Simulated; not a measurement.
# AlGaP2 (P-4m2), stationary points along a deformation path

All numbers below come from an electronic-structure code, DFT LDA, scalar-relativistic, plane waves, PAW. The runs took a 420 eV cutoff, a Γ-centred 8×8×6 mesh and Gaussian smearing (0.05 eV). No spin polarisation. Energies are free energies at this smearing, counted from the undisturbed cell; pressure is positive in compression.

The starting cell (as given, not relaxed at this level; it stands at -2.3 GPa, and it needn't be the usual structure):

```xyz
4
Lattice="3.8655 0.0000 0.0000 0.0000 3.8655 0.0000 0.0000 0.0000 5.4556" Properties=species:S:1:pos:R:3 pbc="T T T"
Al    1.9327    1.9327    2.7278
Ga    0.0000    0.0000    0.0000
P     0.0000    1.9327    1.3660
P     1.9327    0.0000    4.0896
```

At fixed volume and fractional coordinates, lengths along (0.000, 0.000, 1.000) are scaled against those across it; ρ is that ratio over its starting value. V = 20.379 Å³/atom. Δσ is the stress along the axis less the mean stress across it (compression positive).

| ρ | ΔE (meV/atom) | Δσ (GPa) | space group |
| --- | --- | --- | --- |
| 0.850 | 65.1 | 8.41 | P-4m2 |
| 0.920 | 19.1 | 5.08 | P-4m2 |
| 0.960 | 4.9 | 2.73 | P-4m2 |
| 1.000 | 0.0 | 0.04 | P-4m2 |
| 1.050 | 7.4 | -3.75 | P-4m2 |
| 1.100 | 30.4 | -7.98 | P-4m2 |
| 1.200 | 122.9 | -17.44 | P-4m2 |

Task: How does the stress give the slope of the energy, and where is the energy stationary?

Result: Along the path d ln(length) is 2/3 d ln ρ on the axis and −1/3 d ln ρ across it, so dE/d ln ρ = −(2/3) V Δσ: the energy falls with ρ where Δσ is positive. Δσ vanishes or changes sign between ρ = 1.000 and 1.050, a minimum (near 1.00 by linear interpolation). Pairs of stationary points between two samples would go unseen, and could change a minimum read from distant neighbours into a maximum.

Task: Integrate that slope from ρ = 1 to 1.200 by the trapezoid rule.

Result: With V/N in Å³ and 1 eV/Å³ = 160.2 GPa the slopes at ρ = 1.000, 1.050, 1.100, 1.200 are -4, 318, 676, 1479 meV/atom per unit of ln ρ. The steps add 7.7 + 23.1 + 93.7 = 124.5 meV/atom, against 122.9 from the energies; the trapezoid rule misses the curvature of the slope within each step.

Forces appear on the atoms along this scan, and letting them relax would lower the energy and soften the response.

Cost: 7 runs of about 2.2 core-minutes in all, on Arm Neoverse N1 (shared hosts).